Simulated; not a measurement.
Runs of the program on KPt. It takes space group P-6m2 (No. 187, hexagonal). The conventional cell has a = 3.001 Å, b = 3.001 Å, c = 5.346 Å, α = 90.00°, β = 90.00°, γ = 120.00°. Pt (site symmetry -6m2) is surrounded by 6 Pt at 3.00 Å and 6 K at 3.19 Å. K (site symmetry -6m2) has 6 K at 3.00 Å and 6 Pt at 3.19 Å as nearest neighbours. The cell comes from a database or a generator and needn't be the stable form of this composition.

```csv
task,level,cell,cutoff (eV),smearing,gap on the mesh (eV),pressure (GPa)
relaxation of cell and atoms,PBEsol,relaxed from: cell strained at random at fixed volume,420,methfessel-paxton 0.1 eV,none,0.0
single point,RPBE,as given,420,gaussian 0.02 eV,none,3.3
single point,LDA,as given,420,gaussian 0.05 eV,none,-7.1
single point,PBEsol,as given,420,gaussian 0.02 eV,none,(a)
single point,r2SCAN+D4,as given,500,gaussian 0.05 eV,none,-2.9
```

Alike in all rows: potentials or basis built-in PAW; no spin polarisation; k mesh 10 × 10 × 5.

**Question.** Estimate the missing entries.

**Answer.** (a) -4.1.

Caveats: the PAW data sets come from PBE, with cores solved anew for the run's functional, which leaves a small shift of forces and pressure; the plane-wave basis is chosen anew once the cell has moved, so the energies of steps on either side of that aren't comparable (some runs); pairwise dispersion overbinds metals, which lowers pressure and volume (some runs).

A k mesh can miss the band edges, and the runs leave out spin-orbit coupling on Pt.

A gap of «none» marks a metal or a gap under the smearing width.

Wall times with 2 atoms in the input: PBEsol single point, 2.4 s; RPBE single point, 3.2 s; LDA single point, 3.4 s; r2SCAN+D4 single point, 5.8 s; PBEsol cell relaxation, 1.7 min. They ran on 2 threads of Arm Neoverse N1. Launch command: `dft run input.yaml --threads 2 --pin off --max-ram 5632MiB --backend cpu --events-out ev --progress --plain --runs-dir out`. This isn't a like-for-like benchmark. The hosts were shared, so the times are rough. The program was a development build.
